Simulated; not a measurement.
## NaH3Se2O6 — electrostatic potentials at the O nuclei

Cell: a Materials Project structure (computed, not necessarily an observed phase).

Space group P2_1/c (No. 14); a = 4.6900, b = 5.9594, c = 11.2236 Å, β = 110.82°.

```csv
site,Wyckoff,site symmetry,x,y,z
Na,2a,-1,0.0000,0.5000,0.5000
H3,2c,-1,0.0000,0.0000,0.5000
H4,4e,1,0.1992,0.0272,0.8081
Se,4e,1,0.3019,0.5920,0.8439
O13,4e,1,0.5334,0.1554,0.1513
O14,4e,1,0.8476,0.1318,0.5348
O15,4e,1,0.9663,0.6461,0.7014
```

One atom of each set is listed.

Level of theory: DFT, PBE, plane waves and PAW, scalar-relativistic, 420 eV cutoff, Γ-centred 6×4×3 k-points, Fermi–Dirac smearing 0.02 eV.

The potential at a nucleus is that of all electrons and the other nuclei. A higher potential binds the core electrons more strongly, so differences between sites of one element are the initial-state part of core-level shifts.

Problem. Rank the O sites by the potential at the nucleus, lowest first, and give each against the lowest.
A. O13: 1 Se at 1.68 Å; also 1 H at 1.60 Å, 2 Na at 2.64–3.34 Å
B. O15: 1 H at 1.03 Å, 1 Se at 1.83 Å, angle 111°; also 1 Na at 2.48 Å
C. O14: 1 H at 1.22 Å, 1 Se at 1.76 Å, angle 127°; also 1 Na at 2.38 Å

Solution. A (0.00 V), C (0.28 V), B (0.72 V).

Run time: a run of the calculation behind this (24 atoms in its input) needed 66 s on one thread of Intel Xeon Platinum 8488C (Sapphire Rapids). Launch command: `dft run input.yaml --threads 1 --pin off --max-ram 2560MiB --backend cpu --events-out ev --progress --plain --runs-dir out`. The host was shared, so the time is rough. The program was a development build.
